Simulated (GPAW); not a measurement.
Runs of GPAW 26.7.0 on LiH. It takes space group Fm-3m (No. 225, cubic). Conventional cell: a = 4.074 Å, b = 4.074 Å, c = 4.074 Å, α = 90.00°, β = 90.00°, γ = 90.00°. Around Li (site symmetry m-3m) lie 6 H at 2.04 Å. H (site symmetry m-3m) has 6 Li at 2.04 Å as nearest neighbours. 

```tsv
task	level	potentials or basis	cell	k mesh	optimizer	fmax	max steps	target pressure	convergence	gap on the mesh (eV)	pressure (GPa)
relaxation of cell and atoms	PBEsol	PAW data sets generated in the run's folder for this functional, pw	relaxed to 2 GPa	11 × 11 × 11	BFGS	0.02 eV/Å	60	2 GPa	density=1e-05 forces=0.0001	2.89	2.4
relaxation of cell and atoms	PBEsol	PAW data sets generated in the run's folder for this functional, pw	relaxed to 5 GPa	11 × 11 × 11	BFGS	0.02 eV/Å	60	5 GPa	density=1e-05 forces=0.0001	2.85	4.9
relaxation of cell and atoms	PBEsol	PAW data sets generated in the run's folder for this functional, pw	relaxed to 10 GPa	11 × 11 × 11	BFGS	0.02 eV/Å	60	10 GPa	density=1e-05 forces=0.0001	(a)	9.8
relaxation of cell and atoms	PBEsol	PAW data sets generated in the run's folder for this functional, pw	relaxed	11 × 11 × 11	BFGS	0.02 eV/Å	60	-	density=1e-05 forces=0.0001	(b)	0.1
single point	TB-mBJ	GPAW PAW data sets for LDA (gpaw-data 1.2.1), pw	as given	12 × 12 × 12	-	-	-	-	-	4.69	-
relaxation of cell and atoms	PBEsol	PAW data sets generated in the run's folder for this functional, pw	relaxed to 20 GPa	11 × 11 × 11	BFGS	0.02 eV/Å	60	20 GPa	density=1e-05 forces=0.0001	2.64	20.0
relaxation of cell and atoms	PBEsol	PAW data sets generated in the run's folder for this functional, pw	relaxed to 30 GPa	11 × 11 × 11	BFGS	0.02 eV/Å	60	30 GPa	density=1e-05 forces=0.0001	2.52	29.9
```

Alike in all rows: no spin polarisation; cutoff (eV) 800; smearing fermi-dirac 0.05 eV.

Task: Estimate the missing entries.

Result: (a) 2.78; (b) 2.93.

Caveats: the real-space grid changes only in steps as the cell moves (some runs); an odd mesh through Γ misses points on the zone boundary, where band edges often lie (some runs); a model potential gives levels but no total energy (some runs); the PAW data sets were made with another functional, which shifts forces and pressure a little (some runs).

Runs at the PBE level aren't shown here.

Wall-clock times with 2 atoms in the input: PBEsol cell relaxation (6 runs), 15 to 26 s each; TB-mBJ single point, 26 s. They ran on one thread of Arm Neoverse V2. Each time covers all that its run computed. The hosts were shared with other jobs, which can slow a run.
